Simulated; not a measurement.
## CsFeS2, several self-consistent solutions

```
CELL_PARAMETERS angstrom
-2.71000 3.56500 5.96000
2.71000 -3.56500 5.96000
2.71000 3.56500 -5.96000
ATOMIC_POSITIONS crystal
Cs 0.32900 0.32900 0.00000
Cs 0.67100 0.67100 0.00000
Fe 0.00000 0.75800 0.75800
Fe 0.00000 0.24200 0.24200
S 0.75600 0.00000 0.75600
S 0.24400 0.00000 0.24400
S 0.15100 0.65100 0.50000
S 0.84900 0.34900 0.50000
```

Computed with plane-wave PAW DFT: PBE, 420 eV cutoff, 5×5×5 Γ-centred mesh, fermi-dirac occupations of width 0.050 eV. The atoms are fixed and numbered as listed; spin is collinear, without spin-orbit coupling.

The cycle has several fixed points for this cell. Moments (μB):

```
state   Fe3    Fe4  other atoms together  size of the net moment a cell
    A  2.75  -2.75                  0.00                           0.00
    B  0.00   0.00                  0.00                           0.00
    C  2.21   2.21                  0.41                           5.62
```

Site moments are taken in small spheres that don't touch (radius about 0.4 of the atom's shortest bond), so those of the magnetic atoms read low, and they needn't add up to the net moment. State B was run without spin polarisation.

Task: What is the order in energy at zero smearing?

Result: State A (antiparallel, compensated) is lowest; C (parallel moments) lies 102 meV above it, B (without moments) lies 165 meV above it, all counted an atom of the cell.

Task: How much does the cell gain by forming moments?

Result: 165 meV an atom of the cell, or 662 meV for each Fe atom, against state B, which has none. A run without spin would miss this and give wrong energies and forces. That state isn't the paramagnet, which keeps its moments, so this is no ordering energy.

The cell is that of a Crystallography Open Database entry, unchanged.

Caveats: only orders that fit this cell and collinear spins were tried, so the true order may need a larger cell or canted moments; atoms and cell are not relaxed, and each state would relax in its own way; semilocal functionals without U often misplace the states of 3d oxides, halides and chalcogenides; the k mesh is coarse, so differences of a few meV are uncertain where a state is a metal; one start a pattern, so a lower state of the same pattern may exist; the atoms stand off equilibrium, with forces up to 0.9 eV/Å.
